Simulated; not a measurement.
Notes on YbAg

```
Ag Yb
1.0
     3.68369    3.68369    0.00000
     3.68369   -3.68369    0.00000
     0.00000    0.00000    3.68369
Ag Yb
2 2
Direct
  0.00000 0.00000 0.00000
  0.50000 0.50000 0.00000
  0.00000 0.50000 0.50000
  0.50000 0.00000 0.50000
```

The numbers come from plane-wave PAW DFT: PBE, collinear spin, 420 eV, 5×5×6 Γ-centred k points, fermi-dirac occupations (width 0.0849 eV). Nothing was relaxed.

The state carries no moments; the state need not be the lowest.

Task: What does the stress say?

Result: The pressure is -0.6 GPa (compression positive), so with the atoms held at these fractions the cell would first shrink.

Task: Metal or insulator?

Result: It is a metal, with about 4.7 states/eV a cell as the mean within 0.25 eV of the Fermi level, mostly Yb f (40 %) and Yb d (40 %).

Task: Is it stable against the elements?

Result: -0.32 eV an atom against the elements' usual phases (free molecules for gases, crystals otherwise, with no correction for O₂ or N₂), so it is bound against them; other compounds may still compete. Relaxing would lower it.

Task: Describe some of the short contacts.

Result: Ag–Yb at 3.19 Å: least valence density 0.13 e/Å³ and ELF 0.13 there. Ag–Ag at 3.68 Å: least valence density 0.10 e/Å³ and ELF 0.29 there. Yb–Yb at 3.68 Å: least valence density 0.07 e/Å³ and ELF 0.10 there. These are pseudo-fields; inside the PAW spheres they differ from the all-electron ones.

Task: Give the Bader charges.

Result: Bader charges in e: Yb +1.21, Ag -1.21. In the mean Yb gives up most and Ag takes most.

Origin: a database entry at a rescaled volume. Caveats: the input typed no starting moments; f levels without a U or exact exchange are poorly placed.

Timing: the run behind this (4 atoms in its input) needed 37 s (wall time) on one thread (processor not recorded). The program was a development build.
